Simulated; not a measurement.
GaN: random displacements

Method: DFT r2SCAN, scalar-relativistic, plane waves, PAW. The runs took a 350 eV cutoff, a Γ-centred 6×6×4 mesh and Gaussian smearing (0.05 eV). The mesh is coarse. The cutoff lies under the one recommended for these potentials. No spin polarisation. Energies are free energies at this smearing, counted from the undisturbed cell; pressure is positive in compression.

The starting cell (as given, not relaxed at this level):

```
Ga N
1.0
     3.18000    0.00000    0.00000
    -1.59000    2.75396    0.00000
     0.00000    0.00000    5.16600
Ga N
2 2
Cartesian
  0.0000 1.8360 0.0000
  1.5900 0.9180 2.5830
  0.0000 1.8360 1.9373
  1.5900 0.9180 4.5203
```

The atoms are displaced (Å, in the unstrained cell):

| atom | ux | uy | uz |
| --- | --- | --- | --- |
| Ga1 | 0.180 | -0.155 | -0.123 |
| Ga2 | -0.034 | 0.454 | 0.007 |
| N3 | -0.040 | -0.170 | -0.352 |
| N4 | -0.106 | -0.129 | 0.467 |

Strain (Voigt, engineering shear): (0.0059, -0.0088, 0.0093, -0.0011, 0.0185, -0.0054).

**Question.** What are the energy change, the stress and the forces?

**Answer.** ΔE = 1314.7 meV/atom; stress (xx, yy, zz, yz, xz, xy; compression positive) (40.42, 27.91, 23.44, 3.74, -6.81, -26.87) GPa; gap on the mesh 0.23 eV.
| atom | Fx (eV/Å) | Fy | Fz |
| --- | --- | --- | --- |
| Ga1 | -8.67 | 4.71 | -1.75 |
| Ga2 | -0.16 | -1.12 | -1.74 |
| N3 | -0.32 | 0.51 | 9.14 |
| N4 | 9.14 | -4.11 | -5.65 |

Cost: 1 run of about 0.27 core-minutes, on Intel Xeon Processor @ 2.70GHz (shared hosts).